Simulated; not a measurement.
# YbS: the effect of functional

YbS:

```
Yb S
1.0
     0.00000    2.83850    2.83850
     2.83850    0.00000    2.83850
     2.83850    2.83850    0.00000
Yb S
1 1
Direct
  0.50000 0.50000 0.50000
  0.00000 0.00000 0.00000
```

Alike in all runs:

```yaml
Program: an electronic-structure code
Task: band structure
Potentials_or_basis: all-electron LAPW, scalar-relativistic
Basis_error_allowed: 0.001 eV/atom
k_mesh: 8 × 8 × 8
Occupations: fermi-dirac, width 0.05 eV
Spin: collinear spin, ferromagnetic start
Starting_moments: "[1.0, 0.0] μB"
```

```tsv
functional	cutoff	pressure (GPa)
PBEsol	230 eV (chosen from the basis error)	-6.3
LDA	230 eV (chosen from the basis error)	?
r2SCAN	229 eV (chosen from the basis error)	-3.7
```

Task: What does the run with functional LDA give?

Result: Pressure -8.7 GPa.

Caveats: an open f shell can end in a state above the lowest; the starting moments weren't kept.

Timing: 3 timed runs behind this (inputs of 2 atoms) took 30 to 43 s of wall time each, on 2 threads of Arm Neoverse V1. The hosts were shared with other jobs. The program was a development build.
